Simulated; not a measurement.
## GdSe: pressure and energy less free atoms against volume scale

All results are calculated. Periodic Kohn-Sham DFT of a crystal at fixed atoms, scaled to volume_scale times the given cell; pressure positive in compression, energy less spherical unpolarised free atoms, largest_vzz the field gradient of largest size among the nuclei.

The cell before it is scaled or strained (space group Fm-3m, No. 225):
```
cell vectors (Å)
   0.0000     2.8855     2.8855
   2.8855     0.0000     2.8855
   2.8855     2.8855     0.0000
atoms (fractions of the cell vectors)
Gd  0.00000  0.00000  0.00000
Se  0.50000  0.50000  0.50000
```

Settings of every row: method all-electron LAPW; functional PBE; relativity scalar; k mesh 12x12x12; filling fermi-dirac; smearing width 0.05 eV; basis error target 0.25 meV/atom; nucleus gaussian.

Atom:
```
element  start moment (bohr magneton)
     Gd                             7
     Se                             0
```

Limits: no spin-orbit coupling on heavy atoms; open f shell, the state may not be the lowest; with one magnetic atom in the cell only parallel moments are possible.

```
row  volume scale  V (Å³/atom)  pressure (GPa)  energy less free atoms (eV/atom)  cell moment (bohr magneton)
  1          0.96       23.064           7.061                          -10.6229                        6.799
  2          0.98       23.544           5.114                          -10.6411                        6.797
  3             1       24.025           3.366                          -10.6538                        6.794
  4          1.02       24.505               ?                                 ?                            ?
  5          1.04       24.986           0.386                          -10.6647                        6.789
```

Question: what pressure and energy less free atoms should row 4 give?

Worked fit of pressure. Take u = (V_r/V)^(2/3) − 1 with V_r = 23.785 Å³ an atom, which is twice the finite (Eulerian) strain; such expansions in the strain, on which the Birch-Murnaghan equation of state is built, carry the rest volume and the bulk modulus. The shown rows have u = 0.02073, 0.00681, -0.00667, -0.03231. Least squares give pressure = 4.2151 + 129.919 × u + 353.37 × u² GPa; a straight line predicts inner rows, each left out in turn, worse (root mean square 0.16 against 0.0045 GPa). The rows lie off it by 0.001, -0.002, 0.002, 0.000. The withheld row has u = -0.01969, so the fit gives 4.2151 + 129.919 × (-0.01969) + 353.37 × (-0.01969)² = 1.794 GPa.

The calculation gave 1.795 GPa. The fit lies 0.001 GPa (0.015 % of the column's range) below it, one unit of the last digit.

Worked fit of energy less free atoms. Take u = (V_r/V)^(2/3) − 1 with V_r = 23.785 Å³ an atom, which is twice the finite (Eulerian) strain; such expansions in the strain, on which the Birch-Murnaghan equation of state is built, carry the rest volume and the bulk modulus. The shown rows have u = 0.02073, 0.00681, -0.00667, -0.03231. Least squares give energy less free atoms = −10.64812 + 0.9415 × u + 13.256 × u² eV/atom; a straight line predicts inner rows, each left out in turn, worse (root mean square 0.0058 against 1.9e-05 eV/atom). All shown rows lie on it to the printed digit. The withheld row has u = -0.01969, so the fit gives −10.64812 + 0.9415 × (-0.01969) + 13.256 × (-0.01969)² = -10.6615 eV/atom.

The calculation gave -10.6615 eV/atom. The fit meets it to the printed digit.

The other values of row 4: cell moment 6.792 bohr magneton.

Cost: 5 timed runs behind this (inputs of 2 atoms) needed 1.7 to 2.3 min of wall time each (median 1.8 min), on one thread of Arm Neoverse V1. Launch command: `dft run input.yaml --threads 1 --pin off --max-ram 3072MiB --backend cpu --events-out ev --progress --plain --runs-dir out`. The hosts were shared, so the times are rough. The program was a development build.
